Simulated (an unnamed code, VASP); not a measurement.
One calculation of MgTe, two programs

```
Te Mg
1.0
     0.00000    2.93222    2.93222
     2.93222    0.00000    2.93222
     2.93222    2.93222    0.00000
Te Mg
1 1
Direct
  0.50000 0.50000 0.50000
  0.00000 0.00000 0.00000
```

Change from the starting cell: volume scaled by 0.96.

Alike in both runs: task single point; functional PBE; k mesh 8 × 8 × 8; occupations fermi-dirac, width 0.05 eV; no spin polarisation.

```csv
,VASP,unnamed code
version,VASP 6.6.1,unnamed code
potentials or method,"VASP PAW PBE potentials, release 64 (Te, Mg)",unnamed-code PAW
plane-wave cutoff (eV),520,420
valence electrons in the cell,8,26
```

The unnamed code gave:

- gap on the k mesh at the Fermi level (eV): 0.48
- least direct gap on the mesh (eV): 2.40
- pressure (GPa): 2.9

Problem. What did VASP give for the same quantities?

Solution. gap on the k mesh at the Fermi level (eV): 0.46; least direct gap on the mesh (eV): 2.39; pressure (GPa): 2.9.

The two sets of potentials don't hold the same shells in valence.

Caveats: spin-orbit coupling is left out, which moves the levels of the heavy elements. A k mesh can miss the band edges.

How long it took:

|  | VASP | unnamed code |
| --- | --- | --- |
| wall time | not given | 1.1 s |
| run on | 1 core | 2 threads |
| processor | AMD EPYC 9R45 (Zen 5) | AMD EPYC 7R43 (Zen 3) |
| launch command | `mpirun -np 1 vasp_std > vasp.out` | `dft run input.yaml --threads 2 --pin off --max-ram 5120MiB --backend cpu --events-out ev --progress --plain --runs-dir out` |

Each time is that of a single run on a shared host, so it is rough. A run may also have computed things that aren't shown. The unnamed code was a development build.
